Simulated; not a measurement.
**Hf2Cu (I4/mmm): electronic heat capacity and spin susceptibility from the density of states**

Theory: DFT PBE, scalar-relativistic, plane waves, PAW.

Settings: cutoff 420 eV, Γ-centred mesh 18×18×18 on the computed 3-atom cell, Gaussian smearing of 0.10 eV; no spin polarisation.

Relaxed cell: I4/mmm, a = 3.181 Å, b = 3.181 Å, c = 11.187 Å, α = 90.00°, β = 90.00°, γ = 90.00°, 3 atoms in the primitive cell. Whether it is the stable form of this composition wasn't checked.

The density of states at the Fermi level is 1.371 states/eV in the cell of 3 atoms (1 formula unit; both spins, tetrahedra on a 27×27×27 mesh).

Task: What Sommerfeld coefficient and Pauli susceptibility does this give?

Result: Per formula unit N(E_F) = 1.371 states/eV. γ = (π²/3) k_B² N(E_F) N_A = 2.357 mJ/(mol K²) per state/eV, so γ = 3.2 mJ/(mol K²), a mole of formula units. χ_P = μ_B² N(E_F) N_A = 3.23×10⁻⁵ emu/mol per state/eV gives 4.4×10⁻⁵ emu/mol. This is the bare band result: a measured γ of the same phase is as a rule larger by a factor 1 + λ from phonons and spin fluctuations, the spin part of χ is larger by the Stoner factor, and a measured χ also holds orbital and core terms. N(E_F) at one energy is sensitive to the mesh where the density of states has sharp peaks.

Spin-orbit coupling is left out, which matters for the bands of heavy elements.

Cost: 1 run of about 2.7 core-minutes, on Intel Xeon Platinum 8488C (Sapphire Rapids) (shared hosts).